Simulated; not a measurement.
**YbP: pressure against volume**

One table from this session's results is given with a row withheld; the runs are named, their logs left out.

Method: DFT PBE, scalar-relativistic.

**The starting structure**

Symmetry: Fm-3m, No. 225, cubic system. The conventional cell has a = 5.551 Å, b = 5.551 Å, c = 5.551 Å, α = 90.00°, β = 90.00°, γ = 90.00°. Yb (site symmetry m-3m) is surrounded by 6 P at 2.78 Å. P (site symmetry m-3m) has 6 Yb at 2.78 Å as nearest neighbours.

Coordinates:

```xyz
2
Lattice="0.0000 2.7757 2.7757 2.7757 0.0000 2.7757 2.7757 2.7757 0.0000" Properties=species:S:1:pos:R:3 pbc="T T T"
Yb    2.7757    2.7757    2.7757
P     0.0000    0.0000    0.0000
```

Structure: COD 1539819, as refined from experiment and not relaxed.

Atoms are numbered in the order of the input: Yb1, P2.

The first run:

Contents of input.yaml:

```yaml
crystal:
  lattice:
    - [0.0, 2.7382352661, 2.7382352661]
    - [2.7382352661, 0.0, 2.7382352661]
    - [2.7382352661, 2.7382352661, 0.0]
  atoms:
    - { symbol: Yb, position: [0.5, 0.5, 0.5] }
    - { symbol: P, position: [0.0, 0.0, 0.0] }
kpoints:
  mp_grid: { grid: [13, 13, 13] }
scf:
  occupations: { method: fermi_dirac, width: 0.03 }
hamiltonian:
  xc: pbe
  pseudopotentials: { kind: all_electron, lapw: { basis_error: 0.00025 } }
output:
  forces: true
  stress: true
  eigenvalues: true
```

Run with:

```
> dft run input.yaml --threads 1 --pin off --max-ram 3072MiB --backend cpu --events-out ev --progress --plain --runs-dir out
```

Steps of the session up to this table: Volume × 0.96, LAPW; Volume × 0.96, PAW; Volume × 0.96, crystal datasets; Volume × 0.98, LAPW; Volume × 0.98, PAW; Volume × 1.02, LAPW; Volume × 1.02, PAW; Volume × 1.04, LAPW; Volume × 1.04, PAW; Volume × 1.04, crystal datasets.

One of the session's tables, all rows but one given; the rest of the session is left out.

It belongs to the step «Fits». 

```
          method  volume (Å³/atom)  pressure (GPa)
            LAPW            20.531            5.69
            LAPW            20.959            3.96
            LAPW            21.387            2.39
            LAPW            21.814            0.96
            LAPW            22.242           -0.35
             PAW            20.531            5.69
             PAW            20.959               ?
             PAW            21.387            2.40
             PAW            21.814            0.96
             PAW            22.242           -0.34
crystal datasets            20.531            5.69
crystal datasets            21.387            2.39
crystal datasets            22.242           -0.35
```

Q: Estimate the row for PAW, 20.959 from the others.

The run gave: pressure (GPa): 3.97. In the column «pressure (GPa)» it lies between LAPW, 20.959 (3.96) and LAPW, 20.531 (5.69).

Caveats from the session: No U acts on the open f shell, so these are results of the method and may differ from the real material's. Warnings in the runs' records: gradients without spin orbit, crystal datasets made.

Cost: 13 timed runs behind this (inputs of 2 atoms) took 7.2 to 60 s of wall time each (median 19 s), on one thread (processor not recorded). The program was a development build.
